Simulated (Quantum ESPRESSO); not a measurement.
Write the native input for Quantum ESPRESSO 7.5 that does the following.

| Quantity | Value |
| --- | --- |
| Task | work function |
| Functional | RPBE |
| Dispersion | D3(BJ) |
| Potentials or basis | PseudoDojo 0.4.1 SR PBE standard |
| Cutoff | 1061 eV |
| Density cutoff | 4245 eV |
| k mesh | 8 × 8 × 1 |
| Occupations | fermi-dirac, width 0.136 eV |
| Spin | no spin polarisation |
| Boundary across the vacuum | none |
| Mixing mode | local-TF |
| Mixing beta | 0.3 |
| Most SCF iterations | 150 |
| SCF threshold | 7e-09 Ry |

Slab: Ge4W3, a slab with vacuum.

```
W Ge
1.0
     3.32000    0.00000    0.00000
     0.00000    3.32000    0.00000
     0.00000    0.00000   23.19200
W Ge
3 4
Direct
  0.50000 0.50000 0.32339
  0.00000 0.00000 0.50000
  0.50000 0.50000 0.67661
  0.00000 0.00000 0.38227
  0.50000 0.50000 0.44112
  0.50000 0.50000 0.55888
  0.00000 0.00000 0.61773
```

The input as run:

pw.in

```
&CONTROL
  calculation = 'scf'
  prefix = 'pwscf'
  outdir = './tmp'
  pseudo_dir = './pseudo'
  tprnfor = .true.
  disk_io = 'low'
/
&SYSTEM
  ibrav = 0
  celldm(1) = 8
  nat = 7
  ntyp = 2
  ecutwfc = 78
  nbnd = 63
  input_dft = 'rpbe'
  occupations = 'smearing'
  smearing = 'fd'
  degauss = 0.00999582
  vdw_corr = 'grimme-d3'
  dftd3_version = 4
/
&ELECTRONS
  conv_thr = 7d-09
  electron_maxstep = 150
  mixing_beta = 0.3
  mixing_mode = 'local-TF'
/
ATOMIC_SPECIES
W    183.8400 W.upf
Ge    72.6300 Ge.upf
CELL_PARAMETERS alat
  0.7842363417197   0.0000000000000   0.0000000000000
  0.0000000000000   0.7842363417197   0.0000000000000
  0.0000000000000   0.0000000000000   5.4783160352901
ATOMIC_POSITIONS crystal
W      0.5000000000    0.5000000000    0.3233873750
Ge     0.0000000000    0.0000000000    0.3822700241
Ge     0.5000000000    0.5000000000    0.4411173508
W      0.0000000000    0.0000000000    0.5000000000
Ge     0.5000000000    0.5000000000    0.5588826492
Ge     0.0000000000    0.0000000000    0.6177299759
W      0.5000000000    0.5000000000    0.6766126250
K_POINTS automatic
8 8 1 0 0 0
```

pp_density.in

```
&INPUTPP
  prefix = 'pwscf'
  outdir = './tmp'
  filplot = 'density.dat'
  plot_num = 0
/
&PLOT
  nfile = 1
  filepp(1) = 'density.dat'
  iflag = 3
  output_format = 6
  fileout = 'density.cube'
/
```

pp_potential.in

```
&INPUTPP
  prefix = 'pwscf'
  outdir = './tmp'
  filplot = 'potential.dat'
  plot_num = 11
/
&PLOT
  nfile = 1
  filepp(1) = 'potential.dat'
  iflag = 3
  output_format = 6
  fileout = 'potential.cube'
/
```

pp_elf.in

```
&INPUTPP
  prefix = 'pwscf'
  outdir = './tmp'
  filplot = 'elf.dat'
  plot_num = 8
/
&PLOT
  nfile = 1
  filepp(1) = 'elf.dat'
  iflag = 3
  output_format = 6
  fileout = 'elf.cube'
/
```

Potentials or basis: PseudoDojo 0.4.1 SR PBE standard.

Command:

```console
$ OMP_NUM_THREADS=1 mpirun -n 2 pw.x -nk 2 -in pw.in > pw.out
$ OMP_NUM_THREADS=1 mpirun -n 1 pp.x -in pp_density.in > pp_density.out
$ OMP_NUM_THREADS=1 mpirun -n 1 pp.x -in pp_potential.in > pp_potential.out
$ OMP_NUM_THREADS=1 mpirun -n 1 pp.x -in pp_elf.in > pp_elf.out
```

It gave:

```yaml
Largest_force: 12.690 eV/Å
Band_gap_on_the_k_mesh: none (metal or under the smearing width)
Work_function_of_the_upper_face: 4.36 eV
Work_function_of_the_lower_face: 4.36 eV
```

Caveat: the potentials were made for another functional, which shifts forces and pressure; the cell's inner coordinates are idealised or old, which leaves forces on the atoms.

It took 2 min on 2 MPI ranks on AMD EPYC 9R45 96-Core Processor (Zen 5), on a shared host, peak memory 0.92 GiB a rank.
